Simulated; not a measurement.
The system is Li3Sb.

```
Sb Li
1.0
     0.00000    3.27246    3.27246
     3.27246    0.00000    3.27246
     3.27246    3.27246    0.00000
Sb Li
1 3
Direct
  0.00000 0.00000 0.00000
  0.25000 0.25000 0.25000
  0.75000 0.75000 0.75000
  0.50000 0.50000 0.50000
```

The cell comes from a database or a generator and needn't be the stable form of this composition.

Base run:

* Program: an electronic-structure code
* Functional: PBE
* Potentials or basis: built-in PAW
* Cutoff: 420 eV (not typed: the program's choice for these potentials)
* k mesh: 7 × 7 × 7
* Occupations: fermi-dirac, width 0.05 eV
* Spin: no spin polarisation

Its results: band gap on the k mesh 0.81 eV, indirect (least direct gap 2.30 eV); pressure 0.1 GPa.

Q: The run is repeated on the same cell with these changes: functional from PBE to r2SCAN; cutoff from 420 eV (not typed: the program's choice for these potentials) to 500 eV (not typed: the program's choice for these potentials). What comes out?

A: Band gap on the k mesh 1.20 eV, indirect (least direct gap 3.01 eV); pressure 0.0 GPa.

r2SCAN gives the wider gap, since meta-GGAs in the generalised Kohn-Sham scheme recover part of the derivative discontinuity.

Caveats: the k mesh misses the band edges, so the gap on the mesh is wider than the one along the path; spin-orbit coupling is left out, which moves the levels of the heavy elements; the PAW data sets come from PBE, with cores solved anew for the run's functional, which leaves a small shift of forces and pressure (some runs).

Wall times with 4 atoms in the input: PBE band structure, 5.9 s; r2SCAN band structure, 17 s. They ran on 2 threads of Arm Neoverse N1. Launch command: `dft run input.yaml --threads 2 --pin off --max-ram 5632MiB --backend cpu --events-out ev --progress --plain --runs-dir out`. The times give a sense of scale, and aren't a controlled comparison. The hosts were shared, so the times are rough. The program was a development build.
